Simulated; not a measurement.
A plane-wave DFT run (scalar-relativistic PAW potentials unless the input names others): input and command.

```yaml
crystal:
  lattice:
    - [2.8930919372, 0.0, 0.0]
    - [0.0, 4.0914498548, 0.0]
    - [0.0, 0.0, 25.2286246371]
  atoms:
    - { symbol: Al, position: [0.5, 0.0, 0.2972813662] }
    - { symbol: Ni, position: [0.0, 0.5, 0.2972813662] }
    - { symbol: Al, position: [0.5, 0.5, 0.3783688197] }
    - { symbol: Ni, position: [0.0, 0.0, 0.3783688197] }
    - { symbol: Al, position: [0.5, 0.0, 0.4594562732] }
    - { symbol: Ni, position: [0.0, 0.5, 0.4594562732] }
    - { symbol: Al, position: [0.5, 0.5, 0.5405437268] }
    - { symbol: Ni, position: [0.0, 0.0, 0.5405437268] }
    - { symbol: Al, position: [0.5, 0.0, 0.6216311803] }
    - { symbol: Ni, position: [0.0, 0.5, 0.6216311803] }
    - { symbol: Al, position: [0.5, 0.5, 0.7027186338] }
    - { symbol: Ni, position: [0.0, 0.0, 0.7027186338] }
basis:
  ecutwfc: 420
kpoints:
  mp_grid: { grid: [12, 9, 1] }
hamiltonian:
  xc: pbe
scf:
  max_iter: 80
output:
  forces: true
  eigenvalues: true
  stress: true
efield:
  axis: 3
  dipole_correction: true
  ramp_width: 0.04
```

```bash
dft run input.yaml --threads 4 --pin off --max-ram 8192MiB --backend cpu --events-out ev --progress --plain --runs-dir out
```

**Question.** Will this input run?

**Answer.** The program refuses it, because of no occupation method (scf.occupations: {"method": "gaussian", "width": 0.1} → not typed). With the sound run's settings it is accepted.

Abridged log:
```
Error: YAML parse error: `scf.occupations.method` is required: fixed only where the cell keeps a band gap throughout the run, explicit beside scf.occupations.values (under evaluate: without them), else a smearing such as fermi_dirac (scf.occupations.width is optional; its entry in the input reference gives the default)
```

Cost: 1 run of about 0.0095 core-minutes, on Arm Neoverse V1 (shared hosts).